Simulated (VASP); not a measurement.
# TiSe2 (P-3m1) in VASP: equation of state, part 2 of 2

VASP 6.6.1. The steps go on from the part before.

## (3) Equation of state, PBEsol, 20.80 Å³/atom (volume scaled by 0.96)

The COD entry that gives the cell may itself be a prediction, so a difference from it is no test against experiment.

File INCAR:

```
SYSTEM = TiSe2
ALGO = Normal
EDIFF = 1E-7
ENCUT = 520
GGA = PS
ISIF = 2
ISMEAR = -1
LASPH = .TRUE.
LCHARG = .FALSE.
LREAL = .FALSE.
LWAVE = .FALSE.
NBANDS = 19
NELM = 80
PREC = Accurate
SIGMA = 0.05
```

File KPOINTS:

```
k-points
0
G
  9 9 5
  0 0 0
```

File POSCAR:

```
TiSe2
1.0
    3.4882103579      0.0000000000      0.0000000000
   -1.7441051790      3.0208787837      0.0000000000
    0.0000000000      0.0000000000      5.9228549177
Se Ti
2 1
Direct
    0.6666666667      0.3333333333      0.7448000000
    0.3333333333      0.6666666667      0.2552000000
    0.0000000000      0.0000000000      0.0000000000
```

Potentials or basis: VASP PAW PBE potentials, release 64 (Se, Ti_sv).

The run is started by

```bash
$ cat potpaw_PBE.64/Se/POTCAR potpaw_PBE.64/Ti_sv/POTCAR > POTCAR
$ mpirun -np 1 vasp_std > vasp.out
```

OUTCAR:

```text
SYSTEM = TiSe2
   EDIFF = 1E-7
   ENCUT = 520
   GGA = PS
   ISIF = 2
   ISMEAR = -1
   LASPH = .TRUE.
   LREAL = .FALSE.
   NELM = 80
   PREC = Accurate

 Found     50 irreducible k-points:

 Following reciprocal coordinates:
            Coordinates               Weight
  0.000000  0.000000  0.000000      1.000000
  0.111111  0.000000  0.000000      6.000000
  0.222222  0.000000  0.000000      6.000000
  0.333333  0.000000  0.000000      6.000000
  0.444444  0.000000  0.000000      6.000000
  0.111111  0.111111  0.000000      6.000000
   k-points           NKPTS =     50   k-points in BZ     NKDIM =     50   number of bands    NBANDS=     19
   number of dos      NEDOS =    301   number of ions     NIONS =      3
   total plane-waves  NPLWV =  37632
   dimension x,y,z NGX =    28 NGY =   28 NGZ =   48
   dimension x,y,z NGXF=    56 NGYF=   56 NGZF=   96
   ions per type =               2   1
   NGX,Y,Z   is equivalent  to a cutoff of  13.34, 13.34, 13.47 a.u.
   NGXF,Y,Z  is equivalent  to a cutoff of  26.69, 26.69, 26.95 a.u.
 SYSTEM =  TiSe2
   PREC   = accura    normal or accurate (medium, high low for compatibility)
   ISTART =      0    job   : 0-new  1-cont  2-samecut
   ICHARG =      2    charge: 1-file 2-atom 10-const
   ISPIN  =      1    spin polarized calculation?
   LNONCOLLINEAR =      F non collinear calculations
[... 56 lines left out ...]
 cond. band min:       5.0874056789   @ k =   0.0000   0.4444   0.2000
 fundamental gap:      0.0641349830
 Fermi energy:         5.0635091388

 k-point     1 :       0.0000    0.0000    0.0000
  band No.  band energies     occupation
      1     -52.1664      2.00000
      2     -28.5159      2.00000
      3     -28.4927      2.00000
      4     -28.4927      2.00000
      5      -9.1042      2.00000
      6      -7.5358      2.00000
[... 109 lines left out ...]
      6      -7.4065      2.00000
[... 11 lines left out ...]
     18      12.7745      0.00000
     19      12.8394      0.00000

 [... further k-points ...]

------------------------ aborting loop because EDIFF is reached ----------------------------------------

  FORCE on cell =-STRESS in cart. coord.  units (eV):
  Direction    XX          YY          ZZ          XY          YZ          ZX
  --------------------------------------------------------------------------------------
  -------------------------------------------------------------------------------------
  Total        0.3211722      0.3211722      0.9216186     -0.0000000      0.0000000      0.0000000
  in kB        8.2448250      8.2448250     23.6589104     -0.0000000      0.0000000      0.0000000
  external PRESSURE =      13.3828534 kB  Pullay stress =       0.0000000 kB

 VOLUME and BASIS-vectors are now :
 -----------------------------------------------------------------------------
  energy-cutoff  :      520.00
  volume of cell :       62.41
      direct lattice vectors                 reciprocal lattice vectors
     3.488210358  0.000000000  0.000000000     0.286679958  0.165514751  0.000000000
    -1.744105179  3.020878784  0.000000000     0.000000000  0.331029502  0.000000000
     0.000000000  0.000000000  5.922854918     0.000000000  0.000000000  0.168837497

 POSITION                                       TOTAL-FORCE (eV/Angst)
 -----------------------------------------------------------------------------------
      1.74411      1.00696      4.41134         0.000000     -0.000000     -0.352547
     -0.00000      2.01392      1.51151        -0.000000      0.000000      0.352547
      0.00000      0.00000      0.00000         0.000000      0.000000      0.000000
 -----------------------------------------------------------------------------------
    total drift:                                0.000000     -0.000000     -0.000000

  FREE ENERGIE OF THE ION-ELECTRON SYSTEM (eV)
  ---------------------------------------------------
  free  energy   TOTEN  =       -19.4592418694 eV

  energy  without entropy=      -19.4531491904  energy(sigma->0) =      -19.45619553
```

stdout:

```text
POSCAR found type information on POSCAR SeTi
 POSCAR found :  2 types and       3 ions
 scaLAPACK will be used
 -----------------------------------------------------------------------------
|                                                                             |
|                                                                             |
|     You enforced a specific xc type in the INCAR file but a different       |
|     I HOPE YOU KNOW WHAT YOU ARE DOING!                                     |
|                                                                             |
 -----------------------------------------------------------------------------

 LDA part: xc-table for (Slater+PW92), standard interpolation
 POSCAR, INCAR and KPOINTS ok, starting setup
 FFT: planning ... GRIDC
 FFT: planning ... GRID_SOFT
 FFT: planning ... GRID
 WAVECAR not read
 entering main loop
```

Results:

```yaml
Free_energy: -19.4592 eV
Pressure: 1.3 GPa
Largest_force: 0.353 eV/Å
Band_gap_on_the_k_mesh: none (metal or under the smearing width)
```

Caveat: the PAW data sets were made with another functional, which shifts forces and pressure a little; this functional lacks dispersion, which binds the layers, so the pressure and a relaxed spacing across them are unreliable.

## (4) Equation of state, PBEsol, 21.24 Å³/atom (volume scaled by 0.98)

INCAR is that of step 3.

KPOINTS is that of step 3.

File POSCAR:

```
TiSe2
1.0
    3.5122677413      0.0000000000      0.0000000000
   -1.7561338707      3.0417130889      0.0000000000
    0.0000000000      0.0000000000      5.9637034838
Se Ti
2 1
Direct
    0.6666666667      0.3333333333      0.7448000000
    0.3333333333      0.6666666667      0.2552000000
    0.0000000000      0.0000000000      0.0000000000
```

The run is started by

```bash
$ cat potpaw_PBE.64/Se/POTCAR potpaw_PBE.64/Ti_sv/POTCAR > POTCAR
$ mpirun -np 1 vasp_std > vasp.out
```

Hardware: 1 thread of AMD EPYC 7R43 (Zen 3), shared host.

It converged, with:

```yaml
Free_energy: -19.4626 eV
Pressure: -0.5 GPa
Largest_force: 0.132 eV/Å
Band_gap_on_the_k_mesh: none (metal or under the smearing width)
```

Caveat: the PAW data sets were made with another functional, which shifts forces and pressure a little; this functional lacks dispersion, which binds the layers, so the pressure and a relaxed spacing across them are unreliable.

## (5) Equation of state, PBEsol, 22.10 Å³/atom (volume scaled by 1.02)

INCAR is that of step 4.

KPOINTS is that of step 4.

File POSCAR:

```
TiSe2
1.0
    3.5594179010      0.0000000000      0.0000000000
   -1.7797089505      3.0825463250      0.0000000000
    0.0000000000      0.0000000000      6.0437627482
Se Ti
2 1
Direct
    0.6666666667      0.3333333333      0.7448000000
    0.3333333333      0.6666666667      0.2552000000
    0.0000000000      0.0000000000      0.0000000000
```

The run is started by

```bash
$ cat potpaw_PBE.64/Se/POTCAR potpaw_PBE.64/Ti_sv/POTCAR > POTCAR
$ mpirun -np 1 vasp_std > vasp.out
```

Results (log left out):

```
Free energy            : -19.4280 eV
Pressure               : -3.7 GPa
Largest force          : 0.263 eV/Å
Band gap on the k mesh : none (metal or under the smearing width)
```

Caveat: the PAW data sets were made with another functional, which shifts forces and pressure a little; this functional lacks dispersion, which binds the layers, so the pressure and a relaxed spacing across them are unreliable.

## (6) Equation of state, PBEsol, 22.54 Å³/atom (volume scaled by 1.04)

INCAR is that of step 5.

KPOINTS is that of step 5.

File POSCAR:

```
TiSe2
1.0
    3.5825316519      0.0000000000      0.0000000000
   -1.7912658260      3.1025634204      0.0000000000
    0.0000000000      0.0000000000      6.0830090605
Se Ti
2 1
Direct
    0.6666666667      0.3333333333      0.7448000000
    0.3333333333      0.6666666667      0.2552000000
    0.0000000000      0.0000000000      0.0000000000
```

Potentials or basis: VASP PAW PBE potentials, release 64 (Se, Ti_sv).

The run is started by

```bash
$ cat potpaw_PBE.64/Se/POTCAR potpaw_PBE.64/Ti_sv/POTCAR > POTCAR
$ mpirun -np 1 vasp_std > vasp.out
```

The run converged. Its results:

```
Free energy            : -19.3927 eV
Pressure               : -5.0 GPa
Largest force          : 0.440 eV/Å
Band gap on the k mesh : none (metal or under the smearing width)
```

Caveat: the PAW data sets were made with another functional, which shifts forces and pressure a little; this functional lacks dispersion, which binds the layers, so the pressure and a relaxed spacing across them are unreliable.

## (7) Equation of state, PBEsol, 22.97 Å³/atom (volume scaled by 1.06)

INCAR is that of step 6.

KPOINTS is that of step 6.

File POSCAR:

```
TiSe2
1.0
    3.6053509401      0.0000000000      0.0000000000
   -1.8026754700      3.1223255037      0.0000000000
    0.0000000000      0.0000000000      6.1217553858
Se Ti
2 1
Direct
    0.6666666667      0.3333333333      0.7448000000
    0.3333333333      0.6666666667      0.2552000000
    0.0000000000      0.0000000000      0.0000000000
```

The run is started by

```bash
$ cat potpaw_PBE.64/Se/POTCAR potpaw_PBE.64/Ti_sv/POTCAR > POTCAR
$ mpirun -np 1 vasp_std > vasp.out
```

Results (log left out):

- Free energy: -19.3471 eV
- Pressure: -6.2 GPa
- Largest force: 0.605 eV/Å
- Band gap on the k mesh: none (metal or under the smearing width)

Caveat: the PAW data sets were made with another functional, which shifts forces and pressure a little; this functional lacks dispersion, which binds the layers, so the pressure and a relaxed spacing across them are unreliable.

## (8) Equation of state, PBEsol

This step only gathers the single runs of the series.

What came out:

```yaml
Equilibrium_volume: 21.12 Å³/atom
Bulk_modulus_at_fixed_shape_and_positions: 88 GPa
Pressure_derivative_of_the_bulk_modulus: 4.2
```

Energy against volume, from the lowest point:
```csv
volume (Å³/atom),energy (meV/atom)
20.371,7.50
20.804,1.11
21.237,0.00
21.671,3.63
22.104,11.54
22.538,23.28
22.971,38.49
```

Caveat: the cell was scaled at fixed shape and fractional positions, which overstates the stiffness of a crystal with free parameters, most of all of layers and chains; the PAW data sets were made with another functional, which shifts forces and pressure a little; this functional lacks dispersion, which binds the layers, so the pressure and a relaxed spacing across them are unreliable.
